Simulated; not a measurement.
## Calculated O-17 NMR of the central transition for ZnIn₂O₄

Cell: a computed structure from the Materials Project (it need not be an observed phase), atoms as given.

```xyz
14
Lattice="0.0000 4.5276 4.5276 4.5276 0.0000 4.5276 4.5276 4.5276 0.0000" Properties=species:S:1:pos:R:3 pbc="T T T"
Zn    6.7914    6.7914    6.7914
Zn    4.5276    4.5276    4.5276
In    3.3957    3.3957    1.1319
In    3.3957    1.1319    3.3957
In    1.1319    3.3957    3.3957
In    1.1319    1.1319    1.1319
O     7.9785    7.9785    7.9785
O     7.9785    5.6042    5.6042
O     5.6042    7.9785    5.6042
O     5.6042    5.6042    7.9785
O     5.7148    5.7148    3.3404
O     5.7148    3.3404    5.7148
O     3.3404    3.3404    3.3404
O     3.3404    5.7148    5.7148
```

Atom numbers follow the list; atoms alike are taken as one site, whose name carries the number of the first.

Method: Kohn–Sham DFT, PBE, plane waves and PAW (field gradients read without the response of the frozen cores, which leaves them typically 4 to 6 % off), scalar-relativistic, 420 eV cutoff, Γ-centred 4×4×4 k-points, Fermi–Dirac smearing 0.02 eV.

O-17 has I = 5/2 and Q = -25.58 mb (Pyykkö 2018); at 28.2 T its Larmor frequency is ν₀ = 162.8 MHz. Only the quadrupole interaction is simulated: positions count from each site's isotropic chemical shift, and J coupling is left out, as are shift anisotropy and dipolar coupling, which fast spinning averages.

(1) What does the O-17 spectrum (fast magic-angle spinning) show for each site?

## Answers

(1) 

```
site                     first shell  C_Q (MHz)     η  P_Q (MHz)  δ_QIS (ppm)  breadth (kHz)
   O  1 Zn at 2.06 Å, 3 In at 2.21 Å      -2.36  0.00       2.36        -1.26          0.440
```

δ_QIS = −(ν_Q²/30ν₀²)[I(I+1) − 3/4](1 + η²/3) × 10⁶ ppm with ν_Q = 3|C_Q|/[2I(2I−1)]; it falls as 1/B₀² in ppm, and the breadth as 1/B₀ in kHz.

An axis of threefold or higher order runs through O, so V_zz lies along it and η is zero.

Without spin–orbit coupling (the program notes it for In) the gradients can shift by some per cent, and by up to a factor of two, as the program warns.

The run took 6.3 s of wall time (6.2 s of CPU time) and 0.54 GiB at its peak, on 1 thread of Intel Xeon 6975P-C (Granite Rapids) (x86_64; 16 cores open to the job, memory cap 3.0 GiB, no GPU), a shared host with a load of 0.8 a core.
